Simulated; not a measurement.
Input and command of a calculation (plane waves; scalar-relativistic PAW potentials unless the input names others):

```yaml
crystal:
  lattice:
    - [4.4160588389, 0.0, 0.0]
    - [0.0, 4.4160588389, 0.0]
    - [0.0, 0.0, 4.4160588389]
  atoms:
    - { symbol: Rb, position: [0.0, 0.0, 0.0] }
    - { symbol: Cd, position: [0.5, 0.5, 0.5] }
    - { symbol: F, position: [0.0, 0.5, 0.5] }
    - { symbol: F, position: [0.5, 0.0, 0.5] }
    - { symbol: F, position: [0.5, 0.5, 0.0] }
basis:
  ecutwfc: 500
kpoints:
  mp_grid: { grid: [6, 6, 6] }
hamiltonian:
  xc: r2scan
scf:
  occupations: { method: gaussian, width: 0.02 }
  initial_density: { chi_scale: 0.3 }
output:
  forces: true
  eigenvalues: true
  stress: true
```

```bash
dft run input.yaml --threads 1 --pin off --max-ram 2560MiB --backend cpu --events-out ev --progress --plain --runs-dir out
```

Abridged log:
```
Pseudopotentials: kind: paw
Pseudopotential: Rb, paw, valence charge 9, recommended cutoff 500 eV (meta_gga)
Pseudopotential: Cd, paw, valence charge 20, recommended cutoff 500 eV (meta_gga)
Pseudopotential: F, paw, valence charge 7, recommended cutoff 500 eV (meta_gga)
Functional definition: r2SCAN
Crystal: 5 atoms, lattice volume = 86.120 Å³
Basis set: ecut = 500 eV, 2109 PW (Γ), exchange–correlation on 144×144×144 points (64 copies of the dense FFT grid, shifted against one another)
Bands: 30, of which v1, the nominal top of the filled ones, is band 25 counted from 1 (24 counted from 0)
Symmetry: 48 space group operations
Space group: Pm-3m (ITA 221), of the structure as read, at distance tolerance 4.4e-5 Å
k-points: 20 of 216
Initial density: superposition of atomic densities (chi_scale 0.3, normalization cell, long waves kept (reshape's long-wave potential 0.01 eV rms))
Initial wavefunctions: pseudopotential atomic-orbital guess
Functional: x = r2scan, c = r2scan; τ floored in thin density (d = 2e-4 eV/Å³)
SCF iter   1: F=—  HF=-14147.521647 eV  |F-HF|=—  |Δ(HF+E_count)|=         —  Δρ=9.57e-1  dr2=9.84e2  dr2_τ=3.08e1  ethr=3.10e-3  ⟨swp⟩=10.4  Hψ=3619  notcnv=0
SCF iter   2: F=—  HF=-14347.143086 eV  |F-HF|=—  |Δ(HF+E_count)|=    2.00e2  Δρ=1.34e0  dr2=1.38e3  dr2_τ=3.80e2  ethr=3.10e-3  ⟨swp⟩=13.3  Hψ=4441  notcnv=0  defer=26
SCF iter   3: F=—  HF=-14039.524282 eV  |F-HF|=—  |Δ(HF+E_count)|=    3.08e2  Δρ=5.30e-1  dr2=1.62e2  dr2_τ=2.99e1  ethr=3.10e-3  ⟨swp⟩=6.5  Hψ=2946  notcnv=0  defer=15
SCF iter   4: F=—  HF=-13990.186368 eV  |F-HF|=—  |Δ(HF+E_count)|=    4.93e1  Δρ=1.64e-1  dr2=2.83e1  dr2_τ=2.53e0  ethr=3.10e-3  ⟨swp⟩=5.8  Hψ=1994  notcnv=0  defer=21
SCF iter   5: F=—  HF=-13984.787205 eV  |F-HF|=—  |Δ(HF+E_count)|=    5.40e0  Δρ=8.35e-2  dr2=9.96e0  dr2_τ=3.57e-1  ethr=3.10e-3  ⟨swp⟩=4.7  Hψ=1433  notcnv=0  defer=1
automatic band count: iteration 5 solves 29 bands in place of 30: the levels show a gap, and the empty bands left out lie too high to hold charge; the band table lists the bands solved (type scf.n_extra_bands for more)
SCF iter   6: F=—  HF=-13982.846873 eV  |F-HF|=—  |Δ(HF+E_count)|=    1.94e0  Δρ=5.75e-2  dr2=5.37e0  dr2_τ=1.55e-1  ethr=3.10e-3  ⟨swp⟩=4.5  Hψ=1177  notcnv=0
SCF iter   7: F=—  HF=-13980.995512 eV  |F-HF|=—  |Δ(HF+E_count)|=    1.85e0  Δρ=3.22e-2  dr2=1.56e0  dr2_τ=4.83e-2  ethr=3.10e-3  ⟨swp⟩=5.8  Hψ=1374  notcnv=0
SCF iter   8: F=—  HF=-13980.359012 eV  |F-HF|=—  |Δ(HF+E_count)|=   6.36e-1  Δρ=7.76e-3  dr2=1.19e-1  dr2_τ=3.43e-3  ethr=3.10e-3  ⟨swp⟩=4.9  Hψ=1215  notcnv=0
SCF iter   9: F=—  HF=-13980.317139 eV  |F-HF|=—  |Δ(HF+E_count)|=   4.19e-2  Δρ=4.85e-3  dr2=3.37e-2  dr2_τ=1.11e-3  ethr=2.38e-4  ⟨swp⟩=5.0  Hψ=1077  notcnv=0  defer=2
SCF iter  10: F=—  HF=-13980.302492 eV  |F-HF|=—  |Δ(HF+E_count)|=   1.46e-2  Δρ=6.68e-4  dr2=3.56e-4  dr2_τ=1.93e-5  ethr=6.74e-5  ⟨swp⟩=5.5  Hψ=1214  notcnv=0  defer=1
SCF iter  11: F=—  HF=-13980.302374 eV  |F-HF|=—  |Δ(HF+E_count)|=   1.18e-4  Δρ=6.84e-5  dr2=3.13e-6  dr2_τ=3.50e-7  ethr=7.12e-7  ⟨swp⟩=2.2  Hψ=1177  notcnv=0  defer=1
SCF iter  12: F=—  HF=-13980.302374 eV  |F-HF|=—  |Δ(HF+E_count)|=   9.14e-7  Δρ=1.31e-5  dr2=9.12e-8  dr2_τ=6.61e-9  ethr=2.00e-10  ⟨swp⟩=7.2  Hψ=3786  notcnv=0
SCF iter  13: F=-13980.302374 eV  HF=-13980.302374 eV  |F-HF|=5.28e-11  |Δ(HF+E_count)|=   2.60e-8  Δρ=2.68e-6  dr2=2.45e-9  dr2_τ=4.68e-10  ethr=1.82e-10  ⟨swp⟩=2.2  Hψ=2005  notcnv=0
SCF 1 converged in 13 iterations: F = -13980.302374 eV  dr2 = 2.45e-9
SCF converged after 13 iterations
Free energy (F): -13980.302374 eV
Harris-Foulkes:  -13980.302374 eV  (|F-HF|=5.28e-11)
Internal energy: -13980.302374 eV  (E = F + TS)
E sigma→0 (E₀):  -13980.302374 eV
Fermi energy:    5.955923 eV
--- Forces (eV/Å), atoms counted from 1 ---
  atom   1  Rb     0.00000000     0.00000000     0.00000000
  atom   2  Cd     0.00000000     0.00000000     0.00000000
  atom   3  F      0.00000000     0.00000000     0.00000000
  atom   4  F      0.00000000     0.00000000     0.00000000
  atom   5  F      0.00000000     0.00000000     0.00000000
--- Stress (GPa, compression-positive) ---
       -0.029181       0.000000       0.000000
        0.000000      -0.029181       0.000000
        0.000000       0.000000      -0.029181
  P = ⅓ Tr σ = -0.0292 GPa (-0.292 kbar)
```

Apart from outputs, empty bands and the relaxation, which only the reference makes, the input differs from a reference run on usual settings in scf.initial_density.chi_scale: not typed → 0.3. The reference, at the same geometry, ended its own course with pressure -0.03 GPa, largest force 0.000 eV/Å, gap on the mesh 3.96 eV. This run converged in 13 SCF iterations with an energy at zero smearing within 0.01 meV/atom of the reference's, pressure -0.03 GPa, largest force 0.000 eV/Å, gap on the mesh 3.96 eV.

It took 17 s on 1 thread of Arm Neoverse V2, with other jobs on the host, peak memory 0.56 GiB.